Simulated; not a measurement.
# Calculated field gradients at the nuclei for Ti₅Ge₃

The cell is a Materials Project structure (computed, not necessarily an observed phase), atoms as given.

Space group P6_3/mcm (No. 193); a = 7.5496, c = 5.1989 Å, γ = 120.00°.

| site | Wyckoff | site symmetry | x | y | z |
| --- | --- | --- | --- | --- | --- |
| Ti1 | 6g | m2m | 0.0000 | 0.7492 | 0.7500 |
| Ti4 | 4d | 3.2 | 0.3333 | 0.6667 | 0.5000 |
| Ge | 6g | m2m | 0.6107 | 0.6107 | 0.7500 |

One atom of each set is listed.

Method: Kohn–Sham DFT, PBE, plane waves and PAW, scalar-relativistic, 420 eV cutoff, Γ-centred 5×5×7 k-points, Fermi–Dirac smearing 0.05 eV.

C_Q = eQV_zz/h, which is 24.18 MHz for Q = 1 b and V_zz = 10²¹ V/m²; η = (V_xx − V_yy)/V_zz. ν_Q = 3|C_Q|/[2I(2I − 1)].

⁴⁹Ti: I = 7/2, Q = 247.0 mb; Ge-73: I = 9/2, Q = -196.0 mb. Nuclear quadrupole moments: year-2017 set (Pyykkö).

| site | atoms | first shell | C_Q (MHz) | η | ν_Q (MHz) |
| --- | --- | --- | --- | --- | --- |
| Ti1 | 6 | 5 Ge at 2.58–2.80 Å, 10 Ti at 3.16–3.28 Å | -22.4 | 0.17 | 1.60 |
| Ti4 | 4 | 8 Ti at 2.60–3.16 Å, 6 Ge at 2.67 Å | -9.64 | 0.00 | 0.688 |
| Ge | 6 | 9 Ti at 2.58–2.80 Å, 2 Ge at 3.09 Å | -35.8 | 0.68 | 1.49 |

An axis of threefold or higher order runs through Ti4, so V_zz lies along it and η is zero.

With no gap above 0.1 eV, as in a metal, the gradients converge slowly in k; expect changes of a tenth or more on a denser mesh.

Run time: the run behind this (16 atoms in its input) took 59 s (wall time) on one thread of Intel Xeon Platinum 8259CL (Skylake/Cascade Lake). The command was `dft run input.yaml --threads 1 --pin off --max-ram 2560MiB --backend cpu --events-out ev --progress --plain --runs-dir out`. The host was shared with other jobs. The program was a development build.
